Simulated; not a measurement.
**Cost of a DFT run on Cs2TiI6O18**

```yaml
crystal:
  lattice:
    - [5.8363, 3.3695893761, 3.8799666667]
    - [-5.8363, 3.3695893761, 3.8799666667]
    - [0.0, -6.7391787521, 3.8799666667]
  atoms:
    - { symbol: Cs, position: [0.1626723333, 0.1626723333, 0.1626723333] }
    - { symbol: Cs, position: [0.8373276667, 0.8373276667, 0.8373276667] }
    - { symbol: Ti, position: [0.5, 0.5, 0.5] }
    - { symbol: I, position: [0.70191, 0.133107, 0.34504] }
    - { symbol: I, position: [0.34504, 0.70191, 0.133107] }
    - { symbol: I, position: [0.133107, 0.34504, 0.70191] }
    - { symbol: I, position: [0.29809, 0.866893, 0.65496] }
    - { symbol: I, position: [0.65496, 0.29809, 0.866893] }
    - { symbol: I, position: [0.866893, 0.65496, 0.29809] }
    - { symbol: O, position: [0.5456, 0.294567, 0.3524] }
    - { symbol: O, position: [0.3524, 0.5456, 0.294567] }
    - { symbol: O, position: [0.294567, 0.3524, 0.5456] }
    - { symbol: O, position: [0.4544, 0.705433, 0.6476] }
    - { symbol: O, position: [0.6476, 0.4544, 0.705433] }
    - { symbol: O, position: [0.705433, 0.6476, 0.4544] }
    - { symbol: O, position: [0.8971, 0.291467, 0.3988] }
    - { symbol: O, position: [0.3988, 0.8971, 0.291467] }
    - { symbol: O, position: [0.291467, 0.3988, 0.8971] }
    - { symbol: O, position: [0.1029, 0.708533, 0.6012] }
    - { symbol: O, position: [0.6012, 0.1029, 0.708533] }
    - { symbol: O, position: [0.708533, 0.6012, 0.1029] }
    - { symbol: O, position: [0.6857, 0.094067, 0.1119] }
    - { symbol: O, position: [0.1119, 0.6857, 0.094067] }
    - { symbol: O, position: [0.094067, 0.1119, 0.6857] }
    - { symbol: O, position: [0.3143, 0.905933, 0.8881] }
    - { symbol: O, position: [0.8881, 0.3143, 0.905933] }
    - { symbol: O, position: [0.905933, 0.8881, 0.3143] }
kpoints:
  mp_grid: { grid: [3, 3, 3] }
scf:
  occupations: { method: fermi_dirac, width: 0.02 }
hamiltonian:
  xc: pbe
  pseudopotentials: { kind: paw }
output:
  forces: true
  stress: true
  populations: true
  efg:
    quadrupole_moments_barn: { Cs: -0.00343, Ti: 0.247, I: -0.68822, O: -0.02558 }
    contact_densities: true
  write_density: true
  write_potential: true
  elf: true
  volumetric_format: npy
relax:
  f_tol: 0.02
  max_steps: 60
```

```sh
dft run input.yaml --threads 2 --pin off --max-ram 5120MiB --backend cpu --events-out ev --progress --plain --runs-dir out
```

It runs on 2 threads of Arm Neoverse V2 (aarch64; 8 cores open to the job, memory cap 5.0 GiB, no GPU), a shared host with a load of 0.2 a core.

Q: Estimate the wall time and the peak memory.

A: About 87 s of wall time (2.8 min of CPU time) and 1.2 GiB. The run holds 240 valence electrons in 147 bands, about 8959 plane waves a k-point and 6 irreducible k-points, and took 38 SCF iterations, over 6 ionic steps. Times on a shared host vary by tens of per cent.
